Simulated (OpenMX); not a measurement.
NiO2 under changes of volume

One of the cells (10.652 Å³/atom); the others are scaled copies at fixed shape and fractional positions:

```
CELL_PARAMETERS angstrom
2.81732 0.00000 0.00000
-1.40866 2.43987 0.00000
0.00000 0.00000 4.64886
ATOMIC_POSITIONS crystal
Ni 0.00000 0.00000 0.50000
O 0.33333 0.66667 0.29396
O 0.66667 0.33333 0.70604
```

The cell comes from a database or a generator and needn't be the stable form of this composition.

| Quantity | Value |
| --- | --- |
| Program | OpenMX 3.8.5 |
| Functional | PBE |
| Potentials or basis | OpenMX 2013 PBE set, Ni6.0H-s3p2d1, O6.0-s2p2d1, fixed grid of 27 × 27 × 54 points |
| k mesh | 11 × 11 × 7 |
| Occupations | fermi-dirac, width 0.05 eV |
| Spin | collinear spin, ferromagnetic start |
| Starting moments | [1.0, 0.0, 0.0] μB |

```csv
volume (Å³/atom),energy over the lowest point (meV/atom),gap on the mesh (eV),largest force (eV/Å)
9.816,61.17,1.12,1.494
10.025,37.19,1.09,1.155
10.234,19.74,1.06,0.836
10.652,1.66,1.00,0.273
10.861,0.00,0.98,0.025
11.070,?,?,?
```

Task: What does the run at 11.070 Å³/atom give?

Result: Energy over the lowest point 2.45 meV/atom; gap on the mesh 0.96 eV; largest force 0.216 eV/Å.

Worked out: A Birch-Murnaghan fit of order 3 (a polynomial in V^(-2/3)) to the other rows has its minimum at 10.84 Å³/atom with B0 = V·E''(V) = 171 GPa and B' = 4.4 at fixed shape and positions, which overstates the stiffness. It gives 2.59 meV/atom at 11.070 Å³/atom, against the run's 2.45. A straight line through the other rows of the gap, of slope -1.41 eV per unit of ln V, extrapolates to 0.95 eV, against the run's 0.96.

Energies are extrapolated to zero smearing.

Caveats: the transition metal has a single d function, too few for pressures, volumes and moments; the real-space grid is coarse for these elements, which adds noise of up to some 20 meV/atom to energies and shifts forces, pressures and volumes; an odd mesh through Γ misses points on the zone boundary, where band edges often lie; the basis of atomic orbitals isn't converged, which shifts pressures, moduli and gaps.

Time and hardware: 6 timed runs behind this (PBE single point; inputs of 3 atoms) took 1.8 to 2.1 min of wall time each (median 2 min), on one thread of AMD EPYC 9R45 (Zen 5). Launch command: `openmx NiO2.dat -nt 1 > NiO2.std`. The hosts were shared with other jobs.
